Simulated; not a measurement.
Space group P6_3/mmc (No. 194). a = 4.145 Å, b = 4.145 Å, c = 5.684 Å, α = 90.00°, β = 90.00°, γ = 120.00°
```tsv
atom	site	symmetry	x	y	z
Sb	2c	-6m2	0.3333	0.6667	0.2500
Pd	2a	-3m.	0.0000	0.0000	0.0000
```

Equation of state of this SbPd structure (not necessarily the ground state), with shape and atoms relaxed at each volume where symmetry leaves them free. It has no gap at any of these volumes. Method: DFT PBE, scalar-relativistic, plane waves, PAW.

Plane waves to 420 eV, a k mesh through Γ of 12×12×8 on the computed 4-atom cell and Gaussian smearing (0.10 eV); no spin polarisation.

```json
{"V (Å³/atom)": "18.609", "E − E(largest V) (meV/atom)": "70.31", "P (GPa)": "18.35"}
{"V (Å³/atom)": "19.244", "E − E(largest V) (meV/atom)": "9.81", "P (GPa)": "12.42"}
{"V (Å³/atom)": "19.878", "E − E(largest V) (meV/atom)": "-29.26", "P (GPa)": "7.48"}
{"V (Å³/atom)": "20.512", "E − E(largest V) (meV/atom)": "-50.45", "P (GPa)": "3.38"}
{"V (Å³/atom)": "21.147", "E − E(largest V) (meV/atom)": "-56.77", "P (GPa)": "-0.03"}
{"V (Å³/atom)": "21.781", "E − E(largest V) (meV/atom)": "-50.77", "P (GPa)": "-2.87"}
{"V (Å³/atom)": "22.416", "E − E(largest V) (meV/atom)": "-34.55", "P (GPa)": "-5.23"}
{"V (Å³/atom)": "23.262", "E − E(largest V) (meV/atom)": "0.00", "P (GPa)": "-7.76"}
```

Q: Fit a third-order Birch–Murnaghan equation to E(V).

A: V0 = 21.14 Å³/atom, B0 = 104 GPa, B0' = 5.2.

Spin-orbit coupling is left out, which matters for the bands of heavy elements.

Wall times with 4 atoms in the input, where recorded: PBE fixed-volume relaxation (7 runs), 58 s to 1.9 min each on one thread of Intel Xeon at 2.5 GHz (Skylake/Cascade Lake); PBE cell relaxation, 75 s on one thread of Arm Neoverse V1. The times give a sense of scale, and aren't a controlled comparison. The hosts were shared, so the times are rough. The program was a development build.
